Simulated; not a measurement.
# Ni on a Sn site in Sn

A defect calculation: Ni on a Sn site in Sn, supercell of 32 sites.

Method: DFT PBE, scalar-relativistic, plane waves, PAW.

1 further run of the same task is left out (set aside as unsound or not needed).

**1. The structure to begin with**

The structure is cubic, space group Fd-3m (No. 227). Conventional cell: a = 6.658 Å, b = 6.658 Å, c = 6.658 Å, α = 90.00°, β = 90.00°, γ = 90.00°. Sn (site symmetry -43m) has 4 Sn at 2.88 Å as nearest neighbours.

Structure file:

```cif
data_structure
_symmetry_space_group_name_H-M 'P 1'
_symmetry_Int_Tables_number 1
_cell_length_a 4.7081
_cell_length_b 4.7081
_cell_length_c 4.7081
_cell_angle_alpha 60.000
_cell_angle_beta 60.000
_cell_angle_gamma 60.000
_cell_volume 73.79
loop_
_atom_site_label
_atom_site_type_symbol
_atom_site_fract_x
_atom_site_fract_y
_atom_site_fract_z
_atom_site_occupancy
Sn1 Sn 0.00000 0.00000 0.00000 1
Sn2 Sn 0.25000 0.25000 0.25000 1
```

It goes back to an entry of the Materials Project.

This cell was relaxed beforehand with the same method: volume 36.90 Å³/atom, gap on the mesh none (metal).

**2. Host supercell without the defect**

input.yaml

```yaml
crystal:
  lattice:
    - [6.6582117819, -6.6582117819, -6.6582117819]
    - [-6.6582117819, -6.6582117819, 6.6582117819]
    - [-6.6582117819, 6.6582117819, -6.6582117819]
  atoms:
    - { symbol: Sn, position: [0.75, 0.0, 0.25] }
    - { symbol: Sn, position: [0.75, 0.25, 1.0] }
    - { symbol: Sn, position: [0.75, 0.5, 0.75] }
    - { symbol: Sn, position: [0.5, 0.0, 0.5] }
    - { symbol: Sn, position: [0.75, 0.75, 0.5] }
    - { symbol: Sn, position: [0.5, 0.25, 0.25] }
    - { symbol: Sn, position: [0.5, 0.5, 0.0] }
    - { symbol: Sn, position: [0.25, 0.0, 0.75] }
    - { symbol: Sn, position: [0.5, 0.75, 0.75] }
    - { symbol: Sn, position: [0.25, 0.25, 0.5] }
    - { symbol: Sn, position: [0.25, 0.5, 0.25] }
    - { symbol: Sn, position: [1.0, 1.0, 1.0] }
    - { symbol: Sn, position: [0.25, 0.75, 0.0] }
    - { symbol: Sn, position: [1.0, 0.25, 0.75] }
    - { symbol: Sn, position: [0.0, 0.5, 0.5] }
    - { symbol: Sn, position: [0.0, 0.75, 0.25] }
    - { symbol: Sn, position: [0.5, 0.75, 0.0] }
    - { symbol: Sn, position: [0.5, 0.0, 0.75] }
    - { symbol: Sn, position: [0.5, 0.25, 0.5] }
    - { symbol: Sn, position: [0.25, 0.75, 0.25] }
    - { symbol: Sn, position: [0.5, 0.5, 0.25] }
    - { symbol: Sn, position: [0.25, 0.0, 0.0] }
    - { symbol: Sn, position: [0.25, 0.25, 0.75] }
    - { symbol: Sn, position: [0.0, 0.75, 0.5] }
    - { symbol: Sn, position: [0.25, 0.5, 0.5] }
    - { symbol: Sn, position: [0.0, 0.0, 0.25] }
    - { symbol: Sn, position: [0.0, 0.25, 0.0] }
    - { symbol: Sn, position: [0.75, 0.75, 0.75] }
    - { symbol: Sn, position: [0.0, 0.5, 0.75] }
    - { symbol: Sn, position: [0.75, 0.0, 0.5] }
    - { symbol: Sn, position: [0.75, 0.25, 0.25] }
    - { symbol: Sn, position: [0.75, 0.5, 0.0] }
basis:
  ecutwfc: 420
  xc_grid: 2
kpoints:
  mp_grid: { grid: [3, 3, 3], shift: [0.0, 0.0, 0.0] }
hamiltonian:
  xc: pbe
scf:
  occupations: { method: gaussian, width: 0.1 }
output:
  forces: true
  stress: true
  eigenvalues: true
```

The run is started by

```
dft run input.yaml --threads 4 --pin off --max-ram 10240MiB --backend cpu --events-out ev --progress --plain --runs-dir out
```

Standard output (excerpt; [...] marks lines left out):

```text
Warning: RAYON_NUM_THREADS=4 ignored (pool sized by the plan → 4); use --threads N
[...]
Pseudopotentials: kind: paw
Pseudopotential: Sn, paw, valence charge 14, recommended cutoff 420 eV (normal), Sn.paw
Functional definition: PBE
[...]
Crystal: 32 atoms, lattice volume = 1180.682 Å³
Basis set: ecut = 420 eV, 23215 PW (Γ), exchange–correlation on 160×160×160 points (8 copies of the dense FFT grid, shifted against one another)
Bands: 269, of which v1, the nominal top of the filled ones, is band 224 counted from 1 (223 counted from 0)
Symmetry: 768 space group operations
Space group: Fd-3m (ITA 227), of the structure as read, at distance tolerance 1.1e-4 Å
k-points: 4 of 27
[...]
SCF iter   1: F=—  HF=-192774.798850 eV  |F-HF|=—  |Δ(HF+E_count)|=         —  Δρ=7.84e-4  dr2=1.84e-2  ethr=1.77e-3  ⟨swp⟩=6.0  Hψ=4596  notcnv=0  defer=3
[...]
SCF iter   6: F=-192774.798325 eV  HF=-192774.798325 eV  |F-HF|=8.73e-11  |Δ(HF+E_count)|=   6.07e-8  Δρ=1.08e-7  dr2=9.78e-11  ethr=5.02e-12  ⟨swp⟩=1.0  Hψ=3168  notcnv=0
[...]
SCF converged after 6 iterations
Free energy (F): -192774.798325 eV
[...]
E sigma→0 (E₀):  -192774.779790 eV
Entropy (-TS):   -0.037069 eV (-1.158 meV/atom)
Fermi energy:    6.903003 eV
[...]
--- Forces (eV/Å), atoms counted from 1 ---
  atom   1  Sn    -0.00000000    -0.00000000     0.00000000
  atom   2  Sn    -0.00000000    -0.00000000     0.00000000
  atom   3  Sn    -0.00000000    -0.00000000     0.00000000
  atom   4  Sn    -0.00000000     0.00000000     0.00000000
  atom   5  Sn    -0.00000000    -0.00000000    -0.00000000
  atom   6  Sn    -0.00000000    -0.00000000     0.00000000
  atom   7  Sn    -0.00000000    -0.00000000    -0.00000000
  atom   8  Sn     0.00000000    -0.00000000     0.00000000
[...]
--- Stress (GPa, compression-positive) ---
       -0.024451      -0.000000      -0.000000
        0.000000      -0.024451      -0.000000
        0.000000       0.000000      -0.024451
  P = ⅓ Tr σ = -0.0245 GPa (-0.245 kbar)
--- Band table (eV) ---
[...]
```

It took 19 s on 4 threads of Arm Neoverse V2, shared host; peak memory 5.4 GiB.

The supercell's rows, in vectors of the relaxed cell: -3 1 1; 1 1 -3; 1 -3 1.

**3. Setting up the defect**

The atom at (0.750, 0.000, 0.250) of the supercell is replaced. The other atoms start on their ideal sites. Its neighbours are 4 Sn at 2.88 Å.

**4. Relaxing the defect**

input.yaml, as its differences from that of step 2:

```diff
@@ -6,3 +6,3 @@
   atoms:
-    - { symbol: Sn, position: [0.75, 0.0, 0.25] }
+    - { symbol: Ni, position: [0.75, 0.0, 0.25], spin: 2.0 }
     - { symbol: Sn, position: [0.75, 0.25, 1.0] }
@@ -49,3 +49,14 @@
   forces: true
-  stress: true
+  stress: false
   eigenvalues: true
+  populations: true
+  write_density: true
+  write_potential: true
+  elf: true
+  volumetric_format: npy
+magnetization:
+  spin_polarized: true
+relax:
+  adjacent_minimum: "off"
+  f_tol: 0.025
+  max_steps: 45
```

The run is started by

```
dft run input.yaml --threads 4 --pin off --max-ram 10240MiB --backend cpu --events-out ev --progress --plain --runs-dir out
```

Standard output (excerpt; [...] marks lines left out):

```text
Warning: RAYON_NUM_THREADS=4 ignored (pool sized by the plan → 4); use --threads N
[...]
Pseudopotentials: kind: paw
Pseudopotential: Ni, paw, valence charge 18, recommended cutoff 420 eV (normal), Ni.paw
Pseudopotential: Sn, paw, valence charge 14, recommended cutoff 420 eV (normal), Sn.paw
Functional definition: PBE
[...]
Crystal: 32 atoms, lattice volume = 1180.682 Å³
Basis set: ecut = 420 eV, 23215 PW (Γ), exchange–correlation on 160×160×160 points (8 copies of the dense FFT grid, shifted against one another)
Bands: 273, of which v1, the nominal top of the filled ones, is band 226 counted from 1 (225 counted from 0)
Symmetry: 24 space group operations
Space group: I-43m (ITA 217), of the structure as read, at distance tolerance 1.1e-4 Å
Magnetic group: BNS 217.78 (UNI 1580), of the structure as read, at distance tolerance 1.1e-4 Å
k-points: 4 of 27 (time reversal used)
[...]
Starting moments: Σ|m| = 2 μB on 1 of 32 sites
[...]
spin=Collinear: Kerker preconditioning applied to the charge; magnetization (m = ρ↑ − ρ↓) channel mixes plain (no charge-response kernel on spin).
[...]
relax step   1: F+E_penalty+E_count = -192588.00778630 eV  Δ(F+E_penalty+E_count) = +0.000e0 eV  max|allowed force component| = 6.298e-1 eV/Å  Δτ_max = 0.0000 Å  (14 SCF iters, dr2 threshold 1.56e-5 eV, accepted)
[...]
WARN: the starting moments were not kept: the SCF closed with an absolute magnetisation of 4.5e-3 μB, where they sum to 2 μB in size (1 site). That is at most 0.1 of that sum. Measured as dr2_m measures the in/out step, that magnetisation stands 9.8e-6 eV from none, at or under the [...]
relax step   2: F+E_penalty+E_count = -192588.71961186 eV  Δ(F+E_penalty+E_count) = -7.118e-1 eV  max|allowed force component| = 3.717e-1 eV/Å  Δτ_max = 0.1950 Å  (13 SCF iters, dr2 threshold 2.48e-5 eV, accepted)
[...]
spin=Collinear: Kerker preconditioning applied to the charge; magnetization (m = ρ↑ − ρ↓) channel mixes plain (no charge-response kernel on spin).
[...]
SCF iter   6: F=—  HF=-192589.027758 eV  |F-HF|=—  |Δ(HF+E_count)|=   6.72e-4  Δρ=1.86e-4 (↑1.86e-4 ↓1.83e-4)  dr2=1.37e-3  dr2_m=2.55e-8  M=0.001 μB ∫|m|=0.001 μB  β_m=0.82  ethr=4.57e-7  ⟨swp⟩=2.0  Hψ=2508  notcnv=0  defer=298
```

**5. The log goes on: Ni on a Sn site (b), charge +0, atoms relaxed at the host's cell**

Output, continued (excerpt; [...] marks lines left out):

```text
SCF iter   7: F=—  HF=-192589.027769 eV  |F-HF|=—  |Δ(HF+E_count)|=   1.07e-5  Δρ=3.90e-5 (↑3.73e-5 ↓3.90e-5)  dr2=7.88e-5  dr2_m=9.38e-9  M=0.000 μB ∫|m|=0.000 μB  β_m=0.91  ethr=3.03e-7  ⟨swp⟩=2.0  Hψ=4002  notcnv=0  defer=298
[...]
relax step   3: F+E_penalty+E_count = -192589.02778380 eV  Δ(F+E_penalty+E_count) = -3.082e-1 eV  max|allowed force component| = 6.592e-2 eV/Å  Δτ_max = 0.1963 Å  (10 SCF iters, dr2 threshold 8.64e-6 eV, accepted)
[...]
relax step   4: F+E_penalty+E_count = -192589.03480437 eV  Δ(F+E_penalty+E_count) = -7.021e-3 eV  max|allowed force component| = 8.396e-3 eV/Å  Δτ_max = 0.0192 Å  (12 SCF iters, accepted)
SCF converged after 12 iterations
Magnetization: 0.0000 μB (226.0000 up, 226.0000 down)
Absolute magnetization: 0.0000 μB (∫|ρ↑−ρ↓|, with the PAW one-centre terms)
Spin contamination: 0.0000 ħ² per cell (⟨S²⟩ above its minimum at these occupations)
[...]
Free energy (F): -192589.034804 eV
[...]
E sigma→0 (E₀):  -192588.984676 eV
Entropy (-TS):   -0.100257 eV (-3.133 meV/atom)
Fermi energy:    6.465511 eV
[...]
--- Forces (eV/Å), atoms counted from 1 ---
  atom   1  Ni     0.00000000    -0.00000000     0.00000000
  atom   2  Sn    -0.00282936    -0.00136006     0.00136006
  atom   3  Sn    -0.00000000     0.00000000     0.00000000
  atom   4  Sn    -0.00136006     0.00136006    -0.00282936
  atom   5  Sn    -0.00282936     0.00136006    -0.00136006
  atom   6  Sn    -0.00136006    -0.00282936     0.00136006
  atom   7  Sn     0.00136006     0.00136006     0.00282936
  atom   8  Sn    -0.00000000     0.00000000     0.00000000
[...]
--- Band table (eV; the first three rows and the last of 8) ---
[...]
```

**6. The output, continued: Ni on a Sn site (b), charge +0, atoms relaxed at the host's cell**

The log, continued (excerpt; [...] marks lines left out):

```text
[...]
--- Relaxed structure (4 steps of the walk, 4 accepted, 0 SCFs on fresh bases) ---
  F+E_penalty+E_count = -192589.03480437 eV   max|allowed force component| = 8.396e-3 eV/Å
  atoms:
    - { symbol: Ni, position: [0.7499999999999999, 0.0, 0.24999999999999997] }
    - { symbol: Sn, position: [0.7499999999999999, 0.2487243635843783, 1.0069285137530923] }
    - { symbol: Sn, position: [0.7499999999999999, 0.49999999999999994, 0.7499999999999999] }
    - { symbol: Sn, position: [0.5069285137530923, 0.0, 0.4987243635843783] }
    - { symbol: Sn, position: [0.75, 0.7569285137530923, 0.49872436358437827] }
    - { symbol: Sn, position: [0.5069285137530923, 0.2487243635843783, 0.24999999999999997] }
    - { symbol: Sn, position: [0.5012756364156217, 0.508204150168714, 0.0012756364156216787] }
    - { symbol: Sn, position: [0.24999999999999997, 0.0, 0.7499999999999999] }
[...]
     1     Sn     13.9706     0.0000
     2     Sn     13.9707     0.0000
     3     Sn     13.9706     0.0000
     4     Sn     13.9706     0.0000
     5     Sn     13.9706     0.0000
     6     Sn     13.9706     0.0000
     7     Sn     13.9707     0.0000
     8     Sn     13.9706     0.0000
     9     Sn     13.9706     0.0000
    10     Sn     13.9707     0.0000
    11     Sn     13.9706     0.0000
    12     Sn     13.9706     0.0000
    13     Sn     13.9706     0.0000
    14     Sn     13.9706     0.0000
    15     Sn     13.9706     0.0000
    16     Sn     14.0657     0.0000
    17     Sn     13.9741     0.0000
    18     Sn     13.9741     0.0000
    19     Sn     13.9741     0.0000
    20     Sn     13.9741     0.0000
    21     Sn     13.9741     0.0000
    22     Sn     13.9741     0.0000
    23     Sn     13.9741     0.0000
    24     Sn     13.9741     0.0000
    25     Sn     14.0657     0.0000
    26     Sn     13.9741     0.0000
    27     Sn     13.9741     0.0000
    28     Sn     13.9741     0.0000
    29     Sn     14.0657     0.0000
```

**7. The output, continued: Ni on a Sn site (b), charge +0, atoms relaxed at the host's cell**

Output, continued:

```text
    30     Sn     14.0657     0.0000
    31     Sn     13.9741     0.0000
  spilling = 0.001910 (of n_electrons = 452.000000)
```

It took 11 min on 4 threads of Arm Neoverse V2, shared host; peak memory 6.4 GiB.

The steps of the relaxation:

```tsv
step	energy from step 1 (eV/cell)	largest force component (eV/Å)
1	0.0000	0.6298
2	-0.7118	0.3717
3	-1.0200	0.0659
4	-1.0270	0.0084
```

Step 1 is the start.

The largest move, 0.37 Å, is shared by several atoms, Sn30 among them.

For the maps the cell is shifted so that the defect's site lies at its middle.

Density in a lattice plane of the grid's cell (edges 11.53 and 11.53 Å, at 0.500 of the third edge), which holds Ni and Sn.

Values in e/Å³, 12 rows by 12 columns:
```
 1.13  0.19  0.32  1.15  0.20  0.03  0.02  0.03  0.02  0.01  0.04  0.33
 0.05  0.03  0.10  0.41  0.37  0.09  0.11  0.15  0.05  0.01  0.03  0.06
 0.01  0.02  0.26 11.81  1.69  0.30  5.26  1.07  0.06  0.01  0.01  0.01
 0.01  0.04  0.28  1.28  0.23  0.52  6.28  0.36  0.04  0.03  0.04  0.02
 0.01  0.03  0.06  0.05  0.04  0.15  0.44  0.27  0.17  0.50  0.18  0.04
 0.01  0.01  0.01  0.01  0.03  0.23 47.62  1.04  1.96 11.86  0.25  0.02
 0.03  0.04  0.03  0.02  0.05  0.26  0.91  0.19  0.77  0.62  0.11  0.03
 0.40  0.36  0.06  0.02  0.04  0.07  0.04  0.04  0.15  0.58  0.39  0.13
14.48  1.08  0.05  0.01  0.02  0.02  0.01  0.03  0.43 14.56  0.99  0.47
 1.02  0.18  0.03  0.02  0.04  0.03  0.01  0.04  0.30  0.76  0.16  0.32
 0.46  0.34  0.12  0.34  0.35  0.06  0.01  0.03  0.06  0.04  0.03  0.12
14.62  1.16  0.43 13.55  1.34  0.05  0.01  0.01  0.01  0.01  0.02  0.36
```
Columns run along the first of these edges and rows up along the second, over one cell in 12 and 12 even steps from the bottom left corner. Atoms in the plane (fractional): Ni at (0.51, 0.49), Sn at (0.27, 0.74), Sn at (0.01, 0.99), Sn at (0.76, 0.25), Sn at (0.26, 0.99), Sn at (0.01, 0.24), Sn at (0.73, 0.49), Sn at (0.51, 0.71).

ELF in the same plane.

Ten even steps from '0' (0.00) to '9' (0.67):
```
035952035510000000002542
556754578520011110002554
432368866643345420001355
000255324685444530000111
000443003774114530000000
001543025951004520000000
002554557743246522333210
001345433566654455545410
000111001343343554244410
000000001214973630034310
000000001224534530245200
234310002332125644687421
555530002333223578755665
324530001111001364224784
004520000000001451004852
035410000000002542145842
577411233310002554456655
866655555631001344322379
324684324540000111000365
004862004530000000001452
```
Columns run along the first of these edges and rows up along the second, over one cell in 24 and 20 even steps from the bottom left corner. Atoms in the plane (fractional): Ni at (0.51, 0.49), Sn at (0.27, 0.74), Sn at (0.01, 0.99), Sn at (0.76, 0.25), Sn at (0.26, 0.99), Sn at (0.01, 0.24), Sn at (0.73, 0.49), Sn at (0.51, 0.71).

Both are smooth fields of the valence electrons: close to the nuclei they are not physical.

The highest ELF values outside the cores: 0.66 on the Sn–Sn line, 1.5 Å from Sn; 0.47 between the atoms, 1.4 Å from Sn.

**8. Putting the energies together**

| charge | E(defect cell) - E(host) (eV) | formation energy (eV) | moment over the host's (μB) | largest move (Å) | neighbours |
| --- | --- | --- | --- | --- | --- |
| 0 | 185.795 | 1.30 | 0.00 | 0.37 | 4 Sn at 2.51 Å |

Atoms are taken from and returned to the elements' standard states: Sn -6024.213 eV, Ni -5839.721 eV an atom at this level.

**9. Summary of results**

| quantity | value |
| --- | --- |
| formation energy, neutral | 1.30 eV |
| moment, neutral | 0.00 μB |
| nearest atoms after relaxation, one image of each, neutral | 4 Sn at 2.51 Å |

What this shows: The neutral defect costs 1.30 eV against the elements. The neutral defect adds no moment in this cell, where a carrier can spread over band states. A cell of 32 sites leaves finite-size errors of tenths of an eV, or more where the defect fills or empties host bands. A distortion of lower symmetry was not tried. Starting moments were lost in some runs.
